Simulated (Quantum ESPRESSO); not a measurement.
## YAs under changes of volume

One of the cells (24.515 Å³/atom); the others are scaled copies at fixed shape and fractional positions:

```
Y As
1.0
     0.00000    2.90500    2.90500
     2.90500    0.00000    2.90500
     2.90500    2.90500    0.00000
Y As
1 1
Direct
  0.50000 0.50000 0.50000
  0.00000 0.00000 0.00000
```

```yaml
Program: Quantum ESPRESSO 7.5
Functional: PBE
Potentials_or_basis: SSSP 1.3 efficiency PBE
Cutoff: 748 eV
Density_cutoff: 5987 eV
k_mesh: 8 × 8 × 8
Occupations: fermi-dirac, width 0.05 eV
Spin: no spin polarisation
```

```tsv
volume (Å³/atom)	energy over the lowest point (meV/atom)	pressure (GPa)
23.044	29.74	6.2
23.535	14.08	4.1
24.025	?	?
24.515	0.00	0.6
25.006	0.48	-0.9
25.496	5.31	-2.2
25.986	14.05	-3.5
```

Q: What does the run at 24.025 Å³/atom give?

A: Energy over the lowest point 4.36 meV/atom; pressure 2.3 GPa.

Worked out: A Birch-Murnaghan fit of order 3 (a polynomial in V^(-2/3)) to the other rows has its minimum at 24.71 Å³/atom with B0 = V·E''(V) = 76 GPa and B' = 4.2. It gives 4.37 meV/atom at 24.025 Å³/atom, against the run's 4.36, and -dE/dV = 2.3 GPa, against 2.3.

Energies are extrapolated to zero smearing.

Run times: 7 timed runs behind this (PBE single point; inputs of 2 atoms) took 16 to 21 s of wall time each (median 20 s), on one thread of Arm Neoverse V2. Launch command: `OMP_NUM_THREADS=1 pw.x -in pw.in > pw.out`. The hosts were shared with other jobs.
